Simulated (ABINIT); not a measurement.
The system is PtS.

```
Pt S
1.0
     3.49446    0.00000    0.00000
     0.00000    3.49446    0.00000
     0.00000    0.00000    6.11629
Pt S
2 2
Direct
  0.00000 0.50000 0.00000
  0.50000 0.00000 0.50000
  0.00000 0.00000 0.25000
  0.00000 0.00000 0.75000
```

The cell comes from a database or a generator and needn't be the stable form of this composition.

Base run:

| Item | Value |
| --- | --- |
| Program | ABINIT 10.8.3 (patched build) |
| Functional | PBEsol |
| Potentials or basis | JTH PAW PBE v2.0 |
| Cutoff | 544 eV |
| k mesh | 8 × 8 × 5 |
| Occupations | fermi-dirac, width 0.05 eV |
| Spin | no spin polarisation |

Its results: band gap on the k mesh 0.29 eV, direct; pressure -1.8 GPa.

Task: The run is repeated on the same cell with these changes: functional from PBEsol to r2SCAN; cutoff from 544 eV to 653 eV; fine-grid cutoff from 1088.46 eV to 1251.72 eV. What comes out?

Result: Band gap on the k mesh 0.64 eV, direct; pressure 0.7 GPa.

Caveats: the PAW data sets were made with another functional, which shifts forces and pressure a little; spin-orbit coupling is left out, which moves the levels of the heavy elements; the atomic spheres overlap.

Wall times with 4 atoms in the input: PBEsol band structure, 2.3 min; r2SCAN band structure, 7.7 min. They ran on one thread of Intel Xeon 6975P-C (Granite Rapids). Launch command: `abinit run.abi > log 2>&1`. The times give a sense of scale, and aren't a controlled comparison. The hosts were shared, so the times are rough.
